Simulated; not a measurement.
Crystal: ZrS2.

```
Zr S
1.0
     3.73110   -0.02711   -0.10867
    -1.88903    3.20703    0.08891
    -0.17785    0.06533    5.98923
Zr S
1 2
Cartesian
  0.0000 0.0000 0.0000
  -0.0580 2.1445 1.4479
  1.7222 1.1007 4.5215
```

The cell comes from a database or a generator and needn't be the stable form of this composition.

The cell isn't the ideal one: cell strained at random at fixed volume.

```yaml
Program: an electronic-structure code
Task: relaxation of cell and atoms
Functional: PBEsol
Dispersion: D4
Potentials_or_basis: built-in PAW
Cutoff: 420 eV
Density_cutoff: 1680 eV
k_mesh: 6 × 6 × 4
Occupations: fermi-dirac, width 0.1 eV
Spin: collinear spin, ferromagnetic start
Starting_moments: "[0.5, 0.0, 0.0] μB"
Hubbard_terms: Zr d U_eff = 2.0 eV
```

At the start: volume 23.76 Å³/atom.

Where does the relaxation end?

Over 8 steps the energy falls by 29.4 meV/atom and the volume is 21.91 Å³/atom (-7.8 %); space group P-3m1 (No. 164, to 0.05 Å); moment 0.00 μB per cell.

The path:
```csv
step,energy change (eV),largest force (eV/Å),volume (Å³)
1,0.0000,0.6087,71.29
2,-0.0606,0.2483,66.99
3,-0.0849,0.0116,66.39
4,-0.0882,0.0262,65.73
5,-0.0884,0.0055,65.75
6,-0.0885,0.0006,65.74
7,-0.0881,0.0007,65.74
8,-0.0881,0.0007,65.74
```

Final structure:
```
Zr S
1.0
     3.65211   -0.00007    0.00039
    -1.82610    3.16283    0.00011
    -0.00764    0.00362    5.69175
Zr S
1 2
Direct
  0.00000 0.00000 0.00000
  0.33365 0.66633 0.25394
  0.66635 0.33367 0.74606
```

Caveat: the starting moments weren't kept.

Timing: the PBEsol+D4 cell relaxation behind this (3 atoms in its input) took 40 s on 2 threads of Arm Neoverse V2. The host was shared with other jobs. The program was a development build.
